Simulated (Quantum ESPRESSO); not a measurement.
# Si (Fd-3m) in Quantum ESPRESSO: settings compared

The runs below take Si through Wannier functions, phonons, with LDA, rev-vdW-DF2.

All numbers are computed with Quantum ESPRESSO 7.5; they aren't measurements. Logs are shortened: lines on timing, memory, paths and dates and some standing lists are left out, and cuts for length are marked.

## 1. The crystal as given

The structure is cubic, space group Fd-3m (No. 227). Conventional cell: a = 5.444 Å, b = 5.444 Å, c = 5.444 Å, α = 90.00°, β = 90.00°, γ = 90.00°. Si (site symmetry -43m) is surrounded by 4 Si at 2.36 Å.

## 2. Wannier functions, LDA

The input, pw.in:

```
&CONTROL
  calculation = 'scf'
  prefix = 'pwscf'
  outdir = './tmp'
  pseudo_dir = './pseudo'
  tprnfor = .true.
  tstress = .true.
  disk_io = 'low'
/
&SYSTEM
  ibrav = 0
  nat = 2
  ntyp = 1
  ecutwfc = 32
  nbnd = 9
  occupations = 'smearing'
  smearing = 'fd'
  degauss = 0.00367493
/
&ELECTRONS
  conv_thr = 4d-10
  electron_maxstep = 120
  mixing_beta = 0.5
/
ATOMIC_SPECIES
Si    28.0850 Si.upf
CELL_PARAMETERS angstrom
   0.0000000000    2.7218511865    2.7218511865
   2.7218511865    0.0000000000    2.7218511865
   2.7218511865    2.7218511865    0.0000000000
ATOMIC_POSITIONS crystal
Si     0.5000000000    0.5000000000    0.5000000000
Si     0.7500000000    0.7500000000    0.7500000000
K_POINTS automatic
8 8 8 0 0 0
```

The input, nscf.in:

```
&CONTROL
  calculation = 'nscf'
  prefix = 'pwscf'
  outdir = './tmp'
  pseudo_dir = './pseudo'
  disk_io = 'low'
/
&SYSTEM
  ibrav = 0
  nat = 2
  ntyp = 1
  ecutwfc = 32
  nbnd = 16
  occupations = 'smearing'
  smearing = 'fd'
  degauss = 0.00367493
  nosym = .true.
  noinv = .true.
/
&ELECTRONS
  conv_thr = 1d-09
  electron_maxstep = 120
  mixing_beta = 0.5
  diago_full_acc = .true.
/
ATOMIC_SPECIES
Si    28.0850 Si.upf
CELL_PARAMETERS angstrom
   0.0000000000    2.7218511865    2.7218511865
   2.7218511865    0.0000000000    2.7218511865
   2.7218511865    2.7218511865    0.0000000000
ATOMIC_POSITIONS crystal
Si     0.5000000000    0.5000000000    0.5000000000
Si     0.7500000000    0.7500000000    0.7500000000
K_POINTS crystal
125
  0.00000000   0.00000000   0.00000000 8.00000000e-03
  0.00000000   0.00000000   0.20000000 8.00000000e-03
  0.00000000   0.00000000   0.40000000 8.00000000e-03
  0.00000000   0.00000000   0.60000000 8.00000000e-03
  0.00000000   0.00000000   0.80000000 8.00000000e-03
  0.00000000   0.20000000   0.00000000 8.00000000e-03
[... 117 lines left out ...]
  0.80000000   0.80000000   0.60000000 8.00000000e-03
  0.80000000   0.80000000   0.80000000 8.00000000e-03
```

The input, pw2wan.in:

```
&INPUTPP
  prefix = 'pwscf'
  outdir = './tmp'
  seedname = 'w'
  write_mmn = .true.
  write_amn = .true.
/
```

The input, bands.in:

```
&CONTROL
  calculation = 'bands'
  prefix = 'pwscf'
  outdir = './tmp'
  pseudo_dir = './pseudo'
  disk_io = 'low'
/
&SYSTEM
  ibrav = 0
  nat = 2
  ntyp = 1
  ecutwfc = 32
  nbnd = 16
  occupations = 'smearing'
  smearing = 'fd'
  degauss = 0.00367493
/
&ELECTRONS
  conv_thr = 1d-08
  electron_maxstep = 120
  mixing_beta = 0.5
  diago_full_acc = .true.
/
ATOMIC_SPECIES
Si    28.0850 Si.upf
CELL_PARAMETERS angstrom
   0.0000000000    2.7218511865    2.7218511865
   2.7218511865    0.0000000000    2.7218511865
   2.7218511865    2.7218511865    0.0000000000
ATOMIC_POSITIONS crystal
Si     0.5000000000    0.5000000000    0.5000000000
Si     0.7500000000    0.7500000000    0.7500000000
K_POINTS crystal
77
  0.00000000   0.00000000   0.00000000 1
  0.04166700   0.00000000   0.04166700 1
  0.08333300   0.00000000   0.08333300 1
  0.12500000   0.00000000   0.12500000 1
  0.16666700   0.00000000   0.16666700 1
  0.20833300   0.00000000   0.20833300 1
[... 69 lines left out ...]
  0.53125000   0.06250000   0.53125000 1
  0.50000000   0.00000000   0.50000000 1
```

The input, w.win:

```
num_wann = 8
num_bands = 16
guiding_centres = true
dis_froz_max = 9.5
dis_num_iter = 600
dis_mix_ratio = 0.5
dis_conv_tol = 1.0d-9
num_iter = 400
conv_tol = 1.0d-9
conv_window = 4
num_print_cycles = 40
fermi_energy = 6.2313
bands_plot = true
write_hr = true
mp_grid = 5 5 5
begin projections
Si: s;p
end projections
begin unit_cell_cart
ang
  0.0000000000   2.7218511865   2.7218511865
  2.7218511865   0.0000000000   2.7218511865
  2.7218511865   2.7218511865   0.0000000000
end unit_cell_cart
begin atoms_frac
Si   0.5000000000   0.5000000000   0.5000000000
Si   0.7500000000   0.7500000000   0.7500000000
end atoms_frac
begin kpoint_path
G   0.0000000000   0.0000000000   0.0000000000  X   0.5000000000   0.0000000000   0.5000000000
X   0.5000000000   0.0000000000   0.5000000000  W   0.5000000000   0.2500000000   0.7500000000
W   0.5000000000   0.2500000000   0.7500000000  K   0.3750000000   0.3750000000   0.7500000000
K   0.3750000000   0.3750000000   0.7500000000  G   0.0000000000   0.0000000000   0.0000000000
G   0.0000000000   0.0000000000   0.0000000000  L   0.5000000000   0.5000000000   0.5000000000
L   0.5000000000   0.5000000000   0.5000000000  U   0.6250000000   0.2500000000   0.6250000000
U   0.6250000000   0.2500000000   0.6250000000  W   0.5000000000   0.2500000000   0.7500000000
W   0.5000000000   0.2500000000   0.7500000000  L   0.5000000000   0.5000000000   0.5000000000
L   0.5000000000   0.5000000000   0.5000000000  K   0.3750000000   0.3750000000   0.7500000000
U   0.6250000000   0.2500000000   0.6250000000  X   0.5000000000   0.0000000000   0.5000000000
end kpoint_path
bands_num_points = 12
begin kpoints
  0.00000000   0.00000000   0.00000000
  0.00000000   0.00000000   0.20000000
  0.00000000   0.00000000   0.40000000
  0.00000000   0.00000000   0.60000000
  0.00000000   0.00000000   0.80000000
  0.00000000   0.20000000   0.00000000
[... 117 lines left out ...]
  0.80000000   0.80000000   0.60000000
  0.80000000   0.80000000   0.80000000
end kpoints
```

Potentials or basis: PseudoDojo 0.4.1 SR LDA standard.

Started as:

```sh
$ OMP_NUM_THREADS=1 pw.x -in pw.in > pw.out
$ OMP_NUM_THREADS=1 pw.x -in nscf.in > nscf.out
$ wannier90.x -pp w
$ OMP_NUM_THREADS=1 pw2wannier90.x -in pw2wan.in > pw2wan.out
$ wannier90.x w
$ OMP_NUM_THREADS=1 pw.x -in bands.in > bands.out
```

pw.out:

```text
This program is part of the open-source Quantum ESPRESSO suite
     for quantum simulation of materials; please cite
[... 9 lines left out ...]
     --------------------
     sticks:   dense  smooth     PW     G-vecs:    dense   smooth      PW
     Sum         463     463    151                 6615     6615    1243

     Using Slab Decomposition

     bravais-lattice index     =            0
     lattice parameter (alat)  =       7.2741  a.u.
     unit-cell volume          =     272.1571 (a.u.)^3
     number of atoms/cell      =            2
     number of atomic types    =            1
     number of electrons       =         8.00
     number of Kohn-Sham states=            9
     kinetic-energy cutoff     =      32.0000  Ry
     charge density cutoff     =     128.0000  Ry
     scf convergence threshold =      4.0E-10
     mixing beta               =       0.5000
     number of iterations used =            8  plain     mixing
     Exchange-correlation= SLA  PW   NOGX NOGC
                           (   1   4   0   0   0   0   0)

     celldm(1)=   7.274083  celldm(2)=   0.000000  celldm(3)=   0.000000
     celldm(4)=   0.000000  celldm(5)=   0.000000  celldm(6)=   0.000000

     crystal axes: (cart. coord. in units of alat)
               a(1) = (   0.000000   0.707107   0.707107 )
               a(2) = (   0.707107   0.000000   0.707107 )
               a(3) = (   0.707107   0.707107   0.000000 )

     reciprocal axes: (cart. coord. in units 2 pi/alat)
               b(1) = ( -0.707107  0.707107  0.707107 )
               b(2) = (  0.707107 -0.707107  0.707107 )
               b(3) = (  0.707107  0.707107 -0.707107 )

     PseudoPot. # 1 for Si read from file:
     Si.upf
     Pseudo is Norm-conserving + core correction, Zval =  4.0
     Generated using ONCVPSP code by D. R. Hamann
     Using radial grid of 1510 points,  6 beta functions with:
                l(1) =   0
                l(2) =   0
                l(3) =   1
                l(4) =   1
                l(5) =   2
                l(6) =   2

     atomic species   valence    mass     pseudopotential
     Si                4.00    28.08500     Si( 1.00)

     48 Sym. Ops., with inversion, found (24 have fractional translation)

   Cartesian axes

     site n.     atom                  positions (alat units)
         1        Si     tau(   1) = (   0.7071068   0.7071068   0.7071068  )
         2        Si     tau(   2) = (   1.0606602   1.0606602   1.0606602  )

     number of k points=    29  Fermi-Dirac smearing, width (Ry)=  0.0037
                       cart. coord. in units 2pi/alat
        k(    1) = (   0.0000000   0.0000000   0.0000000), wk =   0.0039062
        k(    2) = (   0.0883883   0.0883883  -0.0883883), wk =   0.0312500
        k(    3) = (   0.1767767   0.1767767  -0.1767767), wk =   0.0312500
        k(    4) = (   0.2651650   0.2651650  -0.2651650), wk =   0.0312500
        k(    5) = (  -0.3535534  -0.3535534   0.3535534), wk =   0.0156250
        k(    6) = (   0.1767767   0.0000000   0.0000000), wk =   0.0234375
[... 21 lines left out ...]
        k(   28) = (  -0.7071068   0.1767767  -0.0000000), wk =   0.0468750
        k(   29) = (  -0.7071068   0.3535534   0.0000000), wk =   0.0234375

     Dense  grid:     6615 G-vectors     FFT dimensions: (  32,  32,  32)

     Initial potential from superposition of free atoms

     starting charge       7.9989, renormalised to       8.0000
     Starting wfcs are    8 randomized atomic wfcs +    1 random wfcs

     Self-consistent Calculation

     iteration #  1     ecut=    32.00 Ry     beta= 0.50
     Davidson diagonalization with overlap
     ethr =  1.00E-02,  avg # of iterations =  6.1

     Threshold (ethr) on eigenvalues was too large:
     Diagonalizing with lowered threshold

     Davidson diagonalization with overlap
     ethr =  6.91E-04,  avg # of iterations =  1.6

     total energy              =     -17.05018210 Ry
     estimated scf accuracy    <       0.05829146 Ry

     iteration #  2     ecut=    32.00 Ry     beta= 0.50
     Davidson diagonalization with overlap
     ethr =  7.29E-04,  avg # of iterations =  1.2

     total energy              =     -17.04931245 Ry
     estimated scf accuracy    <       0.00897625 Ry

     iteration #  3     ecut=    32.00 Ry     beta= 0.50
     Davidson diagonalization with overlap
     ethr =  1.12E-04,  avg # of iterations =  2.1

     total energy              =     -17.04981941 Ry
     estimated scf accuracy    <       0.00016145 Ry

     iteration #  4     ecut=    32.00 Ry     beta= 0.50
     Davidson diagonalization with overlap
     ethr =  2.02E-06,  avg # of iterations =  6.5

     total energy              =     -17.04984021 Ry
     estimated scf accuracy    <       0.00000075 Ry

     iteration #  5     ecut=    32.00 Ry     beta= 0.50
     Davidson diagonalization with overlap
     ethr =  9.32E-09,  avg # of iterations =  2.9

     total energy              =     -17.04984069 Ry
     estimated scf accuracy    <       0.00000002 Ry

     iteration #  6     ecut=    32.00 Ry     beta= 0.50
     Davidson diagonalization with overlap
     ethr =  2.38E-10,  avg # of iterations =  2.4

     total energy              =     -17.04984069 Ry
     estimated scf accuracy    <          9.7E-10 Ry

     iteration #  7     ecut=    32.00 Ry     beta= 0.50
     Davidson diagonalization with overlap
     ethr =  1.21E-11,  avg # of iterations =  2.7

     End of self-consistent calculation

          k = 0.0000 0.0000 0.0000 (   869 PWs)   bands (ev):

    -5.9498   5.9625   5.9625   5.9625   8.4933   8.4933   8.4933   9.0499
    13.6115

          k = 0.0884 0.0884-0.0884 (   851 PWs)   bands (ev):

    -5.7471   4.3492   5.6755   5.6755   8.3596   8.9138   8.9138  10.4581
    13.2129

          k = 0.1768 0.1768-0.1768 (   839 PWs)   bands (ev):

    -5.1555   2.0292   5.2086   5.2086   7.8586   9.4304   9.4304  12.6530
    13.1490

          k = 0.2652 0.2652-0.2652 (   832 PWs)   bands (ev):

    -4.2676   0.0210   4.8844   4.8844   7.4873   9.3825   9.3825  13.6390
    14.5103

          k =-0.3536-0.3536 0.3536 (   832 PWs)   bands (ev):

    -3.6334  -0.9955   4.7735   4.7735   7.3575   9.2739   9.2739  13.4845
    17.0314

          k = 0.1768 0.0000 0.0000 (   849 PWs)   bands (ev):

    -5.6788   4.5995   5.1611   5.1611   7.9207   9.6217   9.6217  10.1407
    12.4282

          k = 0.2652 0.0884-0.0884 (   842 PWs)   bands (ev):

    -5.2133   2.7250   4.6532   4.7145   8.0458   9.5628  10.3793  10.6418
    13.3020

          k = 0.3536 0.1768-0.1768 (   833 PWs)   bands (ev):

    -4.4039   0.6786   4.1218   4.3875   8.1232   9.5207  10.3846  11.3455
    15.1483

          k =-0.2652-0.4419 0.4419 (   826 PWs)   bands (ev):

    -3.5478  -0.7754   3.6787   4.4123   8.0585   9.4005  10.0279  13.2123
    14.7966

          k =-0.1768-0.3536 0.3536 (   828 PWs)   bands (ev):

    -3.7909  -0.4070   3.4993   4.7069   8.2160   9.5146   9.7964  13.7066
    14.0219

          k =-0.0884-0.2652 0.2652 (   835 PWs)   bands (ev):

    -4.7081   1.3335   3.6517   5.1949   8.5711   9.6001   9.7511  12.1125
    12.4224

          k = 0.0000-0.1768 0.1768 (   837 PWs)   bands (ev):

    -5.4132   3.2625   4.3363   5.6723   8.9020   9.0489   9.2475  11.3495
    12.3044

          k = 0.3536 0.0000 0.0000 (   833 PWs)   bands (ev):

    -4.8754   2.4246   4.0859   4.0859   7.0214   9.0106  11.6471  11.6471
    13.8032

          k = 0.4419 0.0884-0.0884 (   833 PWs)   bands (ev):

    -4.1704   1.0156   3.2980   3.7701   7.2410   8.7776  11.8515  12.1626
    15.9071

          k =-0.1768-0.5303 0.5303 (   830 PWs)   bands (ev):

    -3.2507  -0.4132   2.4314   3.7735   7.4054  10.3293  11.5793  11.8270
    15.9844

          k =-0.0884-0.4419 0.4419 (   833 PWs)   bands (ev):

    -3.0476  -0.6695   1.9739   4.0901   7.7274  11.3103  11.3898  12.8090
    13.8069

          k = 0.0000-0.3536 0.3536 (   837 PWs)   bands (ev):

    -3.9201   0.4823   2.2148   4.6450   8.3306  10.6971  10.9921  11.9454
    12.3972

          k = 0.5303-0.0000 0.0000 (   826 PWs)   bands (ev):

    -3.5725   0.2168   3.3743   3.3743   6.5001   7.4234  13.8922  13.8922
    16.4024

          k =-0.0884-0.6187 0.6187 (   822 PWs)   bands (ev):

    -2.6820  -0.8582   2.5386   3.2988   6.7788   7.8545  14.1328  14.1696
    16.5483

          k = 0.0000-0.5303 0.5303 (   824 PWs)   bands (ev):

    -2.2460  -1.2512   1.6698   3.5549   7.0872  10.0097  13.3381  13.8460
    14.0045

          k =-0.7071 0.0000 0.0000 (   806 PWs)   bands (ev):

    -1.8365  -1.8365   3.1303   3.1303   6.5931   6.5931  15.8730  15.8730
    16.8877

          k = 0.3536 0.1768 0.0000 (   838 PWs)   bands (ev):

    -4.6296   1.6635   3.2546   4.5408   8.3443   9.7527  10.0994  11.3875
    13.6677

          k =-0.2652-0.4419 0.6187 (   829 PWs)   bands (ev):

    -3.7474   0.1244   2.6436   4.0423   8.7635   9.4392  10.8889  11.8219
    14.8840

          k =-0.1768-0.3536 0.5303 (   824 PWs)   bands (ev):

    -3.0992  -0.8137   2.5130   3.8146   8.9357   9.0330  11.7927  12.9861
    13.2359

          k =-0.1768-0.5303 0.7071 (   836 PWs)   bands (ev):

    -3.3751   0.0005   2.6093   3.2156   7.8380   8.5308  11.6216  13.8424
    16.0334

          k =-0.0884-0.4419 0.6187 (   830 PWs)   bands (ev):

    -2.5067  -0.9588   1.9099   3.0139   8.2758  10.1643  11.1435  13.2865
    14.2597

          k = 0.0000-0.3536 0.5303 (   825 PWs)   bands (ev):

    -2.8544  -0.5985   1.7427   3.3884   8.7547  10.4281  11.0810  12.8902
    13.7156

          k =-0.7071 0.1768-0.0000 (   828 PWs)   bands (ev):

    -1.7589  -1.7589   2.5579   2.5579   7.8582   7.8582  13.6927  13.6927
    16.4083

          k =-0.7071 0.3536 0.0000 (   848 PWs)   bands (ev):

    -1.6734  -1.6734   2.1193   2.1193  10.1579  10.1579  10.8645  10.8645
    16.4052

     the Fermi energy is     6.2106 ev

!    total energy              =     -17.04984069 Ry
     estimated scf accuracy    <          8.6E-12 Ry
     smearing contrib. (-TS)   =      -0.00000408 Ry
     internal energy E=F+TS    =     -17.04983662 Ry

     The total energy is F=E-TS. E is the sum of the following terms:
     one-electron contribution =       4.79448394 Ry
     hartree contribution      =       1.10214730 Ry
     xc contribution           =      -6.18980879 Ry
     ewald contribution        =     -16.75665907 Ry

     convergence has been achieved in   7 iterations

     Forces acting on atoms (cartesian axes, Ry/au):

     atom    1 type  1   force =     0.00000000    0.00000000   -0.00000000
     atom    2 type  1   force =    -0.00000000   -0.00000000    0.00000000

     Total force =     0.000000     Total SCF correction =     0.000000

     Computing stress (Cartesian axis) and pressure

          total   stress  (Ry/bohr**3)                   (kbar)     P=      -25.11
  -0.00017067  -0.00000000  -0.00000000          -25.11       -0.00       -0.00
  -0.00000000  -0.00017067  -0.00000000           -0.00      -25.11       -0.00
  -0.00000000  -0.00000000  -0.00017067           -0.00       -0.00      -25.11

=------------------------------------------------------------------------------=
   JOB DONE.
=------------------------------------------------------------------------------=
```

Wall time 57 s (1 thread of Arm Neoverse V2, shared host); peak memory 0.09 GiB.

Results:

| Quantity | Value |
| --- | --- |
| Free energy | -231.9749 eV |
| Pressure | -2.5 GPa |
| Band gap on the k mesh | 0.54 eV, indirect (least direct gap 2.53 eV) |
| Band gap along the path | 0.49 eV, indirect (least direct gap 2.53 eV) |
| Total Wannier spread | 18.63 Å² over 8 functions |
| RMS miss of the Wannier bands | 0.065 eV |

Levels at the corners of the path, in eV from the valence-band top:
```
point  band 1  band 2  band 3  band 4  band 5  band 6  band 7  band 8  band 9
    Γ  -11.91    0.00    0.00    0.00    2.53    2.53    2.53    3.09    7.65
    X   -7.80   -7.80   -2.83   -2.83    0.63    0.63    9.91    9.91   10.93
    W   -7.64   -7.64   -3.84   -3.84    4.20    4.20    4.90    4.90   10.44
    K   -8.21   -7.21   -4.29   -2.41    1.12    4.05    7.38    7.88    8.04
    Γ  -11.91    0.00    0.00    0.00    2.53    2.53    2.53    3.09    7.65
    L   -9.60   -6.96   -1.19   -1.19    1.39    3.31    3.31    7.52   10.53
    U   -8.21   -7.21   -4.29   -2.41    1.12    4.05    7.38    7.88    8.04
    W   -7.64   -7.64   -3.84   -3.84    4.20    4.20    4.90    4.90   10.44
    L   -9.60   -6.96   -1.19   -1.19    1.39    3.31    3.31    7.52   10.53
    K   -8.21   -7.21   -4.29   -2.41    1.12    4.05    7.38    7.88    8.04
    U   -8.21   -7.21   -4.29   -2.41    1.12    4.05    7.38    7.88    8.04
    X   -7.80   -7.80   -2.83   -2.83    0.63    0.63    9.91    9.91   10.93
```

Wannier functions:
```
function  nearest atom  distance (Å)  spread (Å²)  on-site energy from the reference level (eV)
       1          1 Si          0.00         1.63                                         -5.79
       2          1 Si          0.00         2.56                                          1.48
       3          1 Si          0.00         2.56                                          1.48
       4          1 Si          0.00         2.56                                          1.48
       5          2 Si          0.00         1.63                                         -5.79
       6          2 Si          0.00         2.56                                          1.48
       7          2 Si          0.00         2.56                                          1.48
       8          2 Si          0.00         2.56                                          1.48
```

Parts of the spread (Å²): invariant 12.05, diagonal 0.137, off-diagonal 6.44, total 18.63. Against the direct bands the interpolation misses by 65 meV (root mean square) and 286 meV at most, for states up to 1 eV over the reference level.

(Part 1 of 2 ends here.)
